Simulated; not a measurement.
**TiPd: a stretch of c alone**

The task here is to estimate one member of a computed series from the others.

Method: DFT PBEsol, scalar-relativistic, plane waves, PAW.

2 further runs of the same task are left out: 2 set aside as unsound or not needed.

**The structure to begin with**

The structure is tetragonal, space group P4/mmm (No. 123). Conventional cell: a = 2.792 Å, b = 2.792 Å, c = 3.834 Å, α = 90.00°, β = 90.00°, γ = 90.00°. Ti (site symmetry 4/mmm) is surrounded by 8 Pd at 2.75 Å and 4 Ti at 2.79 Å. Pd (site symmetry 4/mmm) has 8 Ti at 2.75 Å and 4 Pd at 2.79 Å as nearest neighbours.

Structure file:

```cif
data_structure
_symmetry_space_group_name_H-M 'P 1'
_symmetry_Int_Tables_number 1
_cell_length_a 2.7924
_cell_length_b 2.7924
_cell_length_c 3.8337
_cell_angle_alpha 90.000
_cell_angle_beta 90.000
_cell_angle_gamma 90.000
_cell_volume 29.89
loop_
_atom_site_label
_atom_site_type_symbol
_atom_site_fract_x
_atom_site_fract_y
_atom_site_fract_z
_atom_site_occupancy
Ti1 Ti 0.00000 0.00000 0.00000 1
Pd1 Pd 0.50000 0.50000 0.50000 1
```

It goes back to an entry of the Materials Project, which need not be the stable form.

It is the result of an earlier relaxation at this level (volume 14.95 Å³/atom; gap on the mesh: none (metal)).

The unstrained cell comes from an earlier run at this level (2 atoms, E(σ→0) -9381.6746 eV, gap none (metal)).

The first run:

Contents of input.yaml:

```yaml
crystal:
  lattice:
    - [2.7923977294, 0.0, 0.0]
    - [0.0, 2.7923977294, 0.0]
    - [0.0, 0.0, 3.7570160647]
  atoms:
    - { symbol: Ti, position: [0.0, 0.0, 0.0] }
    - { symbol: Pd, position: [0.5, 0.5, 0.5] }
basis:
  ecutwfc: 420
kpoints:
  mp_grid: { grid: [16, 16, 12] }
hamiltonian:
  xc: pbesol
scf:
  occupations: { method: gaussian, width: 0.1 }
output:
  forces: true
  stress: true
  eigenvalues: true
```

Steps of the session up to this table: The cell strained by -2.0 %; The cell strained by +2.0 %; At -4.0 %; The cell strained by +4.0 %; The cell strained by -6.0 %; At +6.0 %.

One table of the session follows, with a row left open; its other results are not shown here.

It belongs to the step «Energy and stress against strain (a metal throughout)». Lengths are those of the vectors of the cell that was run; stresses in GPa:

```
strain (%)  ΔE (meV/atom)  c (Å)
      -6.0           51.6  3.604
      -4.0           22.1  3.680
      -2.0            5.3  3.757
      +0.0            0.0  3.834
      +2.0            5.0  3.910
      +4.0              ?      ?
      +6.0           41.2  4.064
```

Estimate the missing values for strain (%) = +4.0.

Worked estimate for «ΔE (meV/atom)». A straight line through the neighbours (2.0, 5.0) and (6.0, 41.2) gives 5.0 + (41.2 − 5.0) × (4.0 − 2.0) / (6.0 − 2.0) = 23.1; a parabola fitted to 3 rows on both sides gives 18.7.

The run gave: ΔE (meV/atom): 18.9; c (Å): 3.987. In «ΔE (meV/atom)» the line misses by +4.2 and the parabola by -0.2.

ΔE is over the unstrained cell. Stress in GPa, positive in compression, on the Cartesian axes of the input. 

Wall time of the runs with 2 atoms in the input: PBEsol single point (7 runs), 6 to 7.8 s each; PBEsol cell relaxation, 28 s. They ran on one thread (processor not recorded). This isn't a like-for-like benchmark. The program was a development build.
